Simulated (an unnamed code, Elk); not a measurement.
**Fitting the LDA energy curve of Al**

It takes space group Im-3m (No. 229, cubic). Conventional cell: a = 3.182 Å, b = 3.182 Å, c = 3.182 Å, α = 90.00°, β = 90.00°, γ = 90.00°. Al (site symmetry m-3m) is surrounded by 8 Al at 2.76 Å.

This isn't the form of Al at room conditions, which is fcc.

The cell was scaled at fixed shape and fractions and run with the unnamed code, all-electron LAPW, scalar-relativistic; LDA, k mesh 12 × 12 × 12 on the cell of 1 atom, fermi-dirac occupations of 0.05 eV, no spin polarisation, no spin-orbit coupling. Energies are those that the program minimises, any entropy of the smearing included. For a metal such a mesh isn't converged to the digits shown.

| V (Å³/atom) | energy over the lowest row (meV/atom) |
| --- | --- |
| 15.1488 | 18.255 |
| 15.4711 | 8.570 |
| 15.7934 | 2.602 |
| 16.1157 | 0.000 |
| 16.4380 | ? |
| 16.7603 | 3.727 |
| 17.0827 | 9.478 |

Problem. Fit the third-order Birch-Murnaghan form, give V0, B0 and B′, and predict the energy left open.

Solution. With y = (V0/V)^(2/3), E = E0 + (9 V0 B0/16) [(y - 1)³ B′ + (y - 1)² (6 - 4y)]. Least squares through the rows shown give V0 = 16.2241 Å³/atom, E0 = -0.161 meV, B0 = 74.01 GPa (1 eV/Å³ = 160.218 GPa) and B′ = 3.92, with a largest miss of 0.008 meV. At V = 16.4380 the form with these constants gives 0.476 meV; the run gave 0.471 meV an atom. Other set-ups at this level, from all their volumes (Å³/atom, GPa): Elk, all-electron APW+lo, large basis: V0 16.227, B0 74.04.

Wall times: LDA equation of state in the unnamed code, 13 s on one thread, on Arm Neoverse V2. Time covers all that its run computed. The hosts were shared with other jobs. The unnamed code was a development build.
